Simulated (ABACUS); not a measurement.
# CoS (P4/nmm) in ABACUS: equation of state, part 2 of 2

ABACUS 3.10.1. Earlier steps stand in the parts before.

**8. Equation of state, PBE, collinear spin, ferromagnetic start, 17.44 Å³/atom (volume scaled by 1.06)**

INPUT

```
INPUT_PARAMETERS
suffix              CoS
calculation         scf
basis_type          pw
pseudo_dir          ./
symmetry            1
dft_functional      pbe
ecutwfc             97
pseudo_rcut         10
nspin               2
nbands              30
ks_solver           dav
smearing_method     fd
smearing_sigma      0.00367493
scf_thr             1e-08
scf_nmax            100
mixing_type         broyden
mixing_beta         0.4
cal_force           1
cal_stress          1
kpar                4
```

STRU

```
ATOMIC_SPECIES
Co 58.9332 Co.upf
S 32.0600 S.upf

LATTICE_CONSTANT
1.8897261246

LATTICE_VECTORS
3.6944398653 0.0000000000 0.0000000000
0.0000000000 3.6944398653 0.0000000000
0.0000000000 0.0000000000 5.1112027818

ATOMIC_POSITIONS
Direct

Co
0.0
2
0.5000000000 0.5000000000 0.0000000000 1 1 1 mag 2
0.0000000000 0.0000000000 0.0000000000 1 1 1 mag 2

S
0.0
2
0.0000000000 0.5000000000 0.2349051000 1 1 1 mag 0
0.5000000000 0.0000000000 0.7650949000 1 1 1 mag 0
```

KPT

```
K_POINTS
0
Gamma
7 7 6 0 0 0
```

Potentials or basis: PseudoDojo NC SR 0.4.1 PBE standard, plane waves.

Command:

```sh
OMP_NUM_THREADS=1 mpirun -np 4 abacus > log
```

running log:

```text
ABACUS v3.10.1

               Atomic-orbital Based Ab-initio Computation at UStc

 ------------------------------------------------------------------------------------

 READING GENERAL INFORMATION
                           global_out_dir = OUT.CoS/
                           global_in_card = INPUT
                               pseudo_dir = ./
[... 8 lines left out ...]

 READING ATOM TYPE 1
                               atom label = Co
                      L=0, number of zeta = 1
                      L=1, number of zeta = 1
                      L=2, number of zeta = 1
             number of atom for this type = 2
               magnetization of element 1 = 2

 READING ATOM TYPE 2
                               atom label = S
                      L=0, number of zeta = 1
                      L=1, number of zeta = 1
                      L=2, number of zeta = 1
             number of atom for this type = 2
               magnetization of element 2 = 0

                        TOTAL ATOM NUMBER = 4
DIRECT COORDINATES
    atom                   x                   y                   z     mag                  vx                  vy                  vz
taud_Co1            0.5000000000        0.5000000000        0.0000000000  2.0000        0.0000000000        0.0000000000        0.0000000000
taud_Co2            0.0000000000        0.0000000000        0.0000000000  2.0000        0.0000000000        0.0000000000        0.0000000000
taud_S1            0.0000000000        0.5000000000        0.2349051000  0.0000        0.0000000000        0.0000000000        0.0000000000
taud_S2            0.5000000000        0.0000000000        0.7650949000  0.0000        0.0000000000        0.0000000000        0.0000000000

                          Volume (Bohr^3) = 470.779
                             Volume (A^3) = 69.7621

 Lattice vectors: (Cartesian coordinate: in unit of a_0)
             +3.69444                  +0                  +0
                   +0            +3.69444                  +0
                   +0                  +0             +5.1112
 Reciprocal vectors: (Cartesian coordinate: in unit of 2 pi/a_0)
            +0.270677                  -0                  +0
                   -0           +0.270677                  -0
                   +0                  -0           +0.195649
 The esolver type has been set to : ksdft_pw

                PAO radial cut off (Bohr) = 10

 Read in pseudopotential file is Co.upf
                     pseudopotential type = NC
          exchange-correlation functional = PBE
                 nonlocal core correction = 1
                        valence electrons = 17
                                     lmax = 2
                           number of zeta = 4
[... 7 lines left out ...]
                PAO radial cut off (Bohr) = 10

 Read in pseudopotential file is S.upf
                     pseudopotential type = NC
          exchange-correlation functional = PBE
                 nonlocal core correction = 1
                        valence electrons = 6
                                     lmax = 2
                           number of zeta = 2
                     number of projectors = 6
                           L of projector = 0
                           L of projector = 0
                           L of projector = 1
                           L of projector = 1
                           L of projector = 2
                           L of projector = 2
     initial pseudo atomic orbital number = 28
 The readin total magnetization is 4

 SETUP THE ELECTRONS NUMBER
            electron number of element Co = 17
      total electron number of element Co = 34
             electron number of element S = 6
       total electron number of element S = 12
            AUTOSET number of electrons:  = 46
                           occupied bands = 23
                                   NBANDS = 30
                                   NLOCAL = 36

[... 90 lines left out ...]
                               nkstot_ibz = 40
K-POINTS REDUCTION ACCORDING TO SYMMETRY
     IBZ    DIRECT_X    DIRECT_Y    DIRECT_Z  WEIGHT  ibz2bz
       1  0.00000000  0.00000000  0.00000000  0.0034       0
       2  0.14285714  0.00000000  0.00000000  0.0136       1
       3  0.28571429  0.00000000  0.00000000  0.0136       2
       4  0.42857143  0.00000000  0.00000000  0.0136       3
       5  0.14285714  0.14285714  0.00000000  0.0136       8
       6  0.28571429  0.14285714  0.00000000  0.0272       9
[... 22 lines left out ...]
      29  0.42857143  0.28571429  0.33333333  0.0544     115
      30  0.42857143  0.42857143  0.33333333  0.0272     122
[... 10 further k points ...]

                               nkstot now = 40
[... K-POINTS DIRECT COORDINATES: 40 rows ...]

           k-point number in this process = 10
       minimum distributed K point number = 10
[... stars of the k points ...]
                             nks(nspin=2) = 20
                          nkstot(nspin=2) = 80

[... K-POINTS CARTESIAN COORDINATES: 20 rows ...]

[... K-POINTS DIRECT COORDINATES: 20 rows ...]

 SETUP PLANE WAVES FOR WAVE FUNCTIONS
     energy cutoff for wavefunc (unit:Ry) = 97
              fft grid for wave functions = [ 45, 45, 64 ]
                    number of plane waves = 8947
                         number of sticks = 421

 PARALLEL PW FOR WAVE FUNCTIONS
     PROC   COLUMNS(POT)             PW
        1            421           8947
 --------------- sum -------------------
        1            421           8947

 SETUP NONLOCAL PSEUDOPOTENTIALS IN PLANE WAVE BASIS
 Co non-local projectors:
 projector 1 L=0
 projector 2 L=0
 projector 3 L=1
 projector 4 L=1
 projector 5 L=2
 projector 6 L=2
 S non-local projectors:
 projector 1 L=0
 projector 2 L=0
 projector 3 L=1
 projector 4 L=1
 projector 5 L=2
 projector 6 L=2
      TOTAL NUMBER OF NONLOCAL PROJECTORS = 72

 Init Non-Local PseudoPotential table :
 Init Non-Local-Pseudopotential done.

                                     npwx = 7618

 Make real space PAO into reciprocal space.
       max mesh points in Pseudopotential = 1001
     dq(describe PAO in reciprocal space) = 0.01
                                    max q = 1186

 number of pseudo atomic orbitals for Co is 4
WARNING: norm of atomic wavefunction # 4 of atomic type Co is 0.999928, renormalized

 number of pseudo atomic orbitals for S is 2
WARNING: norm of atomic wavefunction # 2 of atomic type S is 0.999996, renormalized

 -------------------------------------------
 SELF-CONSISTENT
 -------------------------------------------
                                 init_chg = atomic

 PW ALGORITHM --------------- ION=   1  ELEC=   1--------------------------------

          total magnetism (Bohr mag/cell) = 1.69704
       absolute magnetism (Bohr mag/cell) = 1.82116
                        nelec for spin up = 23.8485
                      nelec for spin down = 22.1515
[... 177 lines left out ...]
 Density error is 9.78345843044e-10
                          Error Threshold = 3.3148952187e-11
----------------------------------------------------------
     Energy           Rydberg                 eV
----------------------------------------------------------
 E_KohnSham     -656.4136634078      -8930.9660674003
 E_KS(sigma->0) -656.4127908154      -8930.9541951719
 E_Harris       -656.4135126411      -8930.9640161146
 E_band         -58.4614691861       -795.4090943825
 E_one_elec     -544.7502024295      -7411.7067396947
 E_Hartree      291.2756289425       3963.0082421517
 E_xc           -124.8589736777      -1698.7934884484
 E_Ewald        -278.0783710584      -3783.4503369520
 E_entropy(-TS) -0.0017451848        -0.0237444569
 E_descf        0.0000000000         0.0000000000
 E_exx          0.0000000000         0.0000000000
 E_Fermi        0.6821234194         9.2807652427
----------------------------------------------------------

 charge density convergence is achieved
 final etot is -8930.9660674 eV
 EFERMI = 9.2807652427 eV

 STATE ENERGY(eV) AND OCCUPATIONS    NSPIN == 2
SPIN UP :
 1/10 kpoint (Cartesian) = 0.0000 0.0000 0.0000 (7595 pws)
       1       -86.2168     0.00340136
       2       -86.1966     0.00340136
       3       -49.6966     0.00340136
       4       -49.6966     0.00340136
       5       -49.5991     0.00340136
       6       -49.5991     0.00340136
[... 182 lines left out ...]
      29        15.9665    2.30853e-60
      30        16.6535    2.48936e-66

[... levels at 14 further k points ...]

------------------------------------------------------------------------------------------
 TOTAL-FORCE (eV/Angstrom)
------------------------------------------------------------------------------------------
                       Co1         0.0000000000         0.0000000000         0.0000000000
                       Co2         0.0000000000         0.0000000000         0.0000000000
                        S1         0.0000000000         0.0000000000        -0.4266993746
                        S2         0.0000000000         0.0000000000         0.4266993746
------------------------------------------------------------------------------------------

----------------------------------------------------------------
 TOTAL-STRESS (KBAR)
----------------------------------------------------------------
       -43.9407968539         0.0000000000         0.0000000000
         0.0000000000       -43.9407968539         0.0000000000
         0.0000000000         0.0000000000       -15.9840096002
----------------------------------------------------------------
 TOTAL-PRESSURE: -34.621868 KBAR

 --------------------------------------------
 !FINAL_ETOT_IS -8930.9660674003498571 eV
 --------------------------------------------
```

Results:

```
Free energy            : -8930.9661 eV
Pressure               : -3.5 GPa
Largest force          : 0.427 eV/Å
Band gap on the k mesh : none (metal or under the smearing width)
Net moment             : 1.01 μB per cell
Absolute moment        : 1.07 μB per cell
```

**9. Equation of state, PBE, collinear spin, ferromagnetic start**

Potentials or basis: PseudoDojo NC SR 0.4.1 PBE standard, plane waves.

No new run: the results of the series are fitted here.

What came out:

```yaml
Equilibrium_volume: 16.88 Å³/atom
Bulk_modulus_at_fixed_shape_and_positions: 114 GPa
Pressure_derivative_of_the_bulk_modulus: 4.7
```

Energy against volume, from the lowest point:
```tsv
volume (Å³/atom)	energy (meV/atom)
15.466	49.53
15.795	27.94
16.124	12.94
16.453	3.83
16.782	0.00
17.111	0.88
17.441	5.99
```

Caveat: the cell was scaled at fixed shape and fractional positions, which overstates the stiffness of a crystal with free parameters, most of all of layers and chains.
